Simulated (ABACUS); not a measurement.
TiH2:

```xyz
3
Lattice="-1.5965 1.5965 2.1335 1.5965 -1.5965 2.1335 1.5965 1.5965 -2.1335" Properties=species:S:1:pos:R:3 pbc="T T T"
Ti    0.0000    0.0000    0.0000
H     1.5965    0.0000    1.0668
H     0.0000    1.5965    1.0668
```

| Item | Value |
| --- | --- |
| Program | ABACUS 3.10.1 |
| Task | single point |
| Functional | PBE |
| Potentials or basis | PseudoDojo NC SR 0.4.1 PBE standard |
| Cutoff | 1361 eV |
| Density cutoff | 5442 eV |
| Basis | DZP LCAO (the cutoffs set its grid) |
| k mesh | 12 × 12 × 12 |
| Occupations | fermi-dirac, width 0.05 eV |
| Spin | no spin polarisation |

On this cell: pressure -0.6 GPa; largest force under 0.003 eV/Å; band gap on the k mesh none (metal or under the smearing width).

The same run follows on a disturbed copy (atoms moved at random, drawn with an rms of 0.05 Å):

```xyz
3
Lattice="-1.5965 1.5965 2.1335 1.5965 -1.5965 2.1335 1.5965 1.5965 -2.1335" Properties=species:S:1:pos:R:3 pbc="T T T"
Ti   -0.0266   -0.0150    0.0369
H     1.5928    0.0201    1.1053
H     0.0207    1.6007    1.0660
```

Task: What does the disturbed cell give?

Result: The energy (extrapolated to zero smearing) moves by +4.4 meV/atom; pressure -0.4 GPa; largest force 0.397 eV/Å; band gap on the k mesh none (metal or under the smearing width).

Forces in eV/Å, atoms in the order of the input:
```
Ti   0.274  0.246 -0.149
H   -0.078 -0.166 -0.052
H   -0.196 -0.080  0.201
```

Stress tensor (GPa, compression positive):
```
-1.41 -0.02  0.50
-0.02  0.69  0.36
 0.50  0.36 -0.56
```

Caveats: the atomic orbitals were generated for these runs and aren't a published set; the basis of atomic orbitals isn't converged, which shifts pressures, moduli and gaps.

Cost: of two timed runs behind this (PBE single point; inputs of 3 atoms), the shorter needed 8.3 s of wall time and the longer 22 s, on 4 MPI ranks of AMD EPYC 7B13 (Zen 3). Launch command: `OMP_NUM_THREADS=1 mpirun -np 4 abacus > log`. The hosts were shared with other jobs, which can slow a run.
